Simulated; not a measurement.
# ZnAg under changes of volume

One of the cells (15.717 Å³/atom); the others are scaled copies at fixed shape and fractional positions:

```xyz
2
Lattice="3.1560 0.0000 0.0000 0.0000 3.1560 0.0000 0.0000 0.0000 3.1560" Properties=species:S:1:pos:R:3 pbc="T T T"
Ag    0.0000    0.0000    0.0000
Zn    1.5780    1.5780    1.5780
```

```yaml
Program: an electronic-structure code
Functional: PBEsol
Potentials_or_basis: built-in PAW earlier set
Cutoff: "660 eV (not typed: the program's choice for these potentials)"
k_mesh: 8 × 8 × 8
Occupations: fermi-dirac, width 0.05 eV
Spin: no spin polarisation
```

```tsv
volume (Å³/atom)	energy over the lowest point (meV/atom)	pressure (GPa)
14.774	?	?
15.089	0.00	0.7
15.403	0.77	-1.6
15.717	5.81	-3.6
16.032	14.58	-5.4
16.346	26.63	-6.9
16.660	41.54	-8.3
```

**Question.** What does the run at 14.774 Å³/atom give?

**Answer.** Energy over the lowest point 4.09 meV/atom; pressure 3.4 GPa.

Worked out: A Birch-Murnaghan fit of order 3 (a polynomial in V^(-2/3)) to the other rows has its minimum at 15.19 Å³/atom with B0 = V·E''(V) = 114 GPa and B' = 5.2. It gives 4.07 meV/atom at 14.774 Å³/atom, against the run's 4.09, and -dE/dV = 3.4 GPa, against 3.4.

Energies are extrapolated to zero smearing.

Caveats: the PAW data sets come from PBE, with cores solved anew for the run's functional, which leaves a small shift of forces and pressure.

Run times: 7 timed runs behind this (PBEsol single point; inputs of 2 atoms) took 1.6 to 2.7 s of wall time each (median 2.1 s), on 2 threads of Arm Neoverse V1. Launch command: `dft run input.yaml --threads 2 --pin off --max-ram 5632MiB --backend cpu --events-out ev --progress --plain --runs-dir out`. The hosts were shared, so the times are rough. The program was a development build.
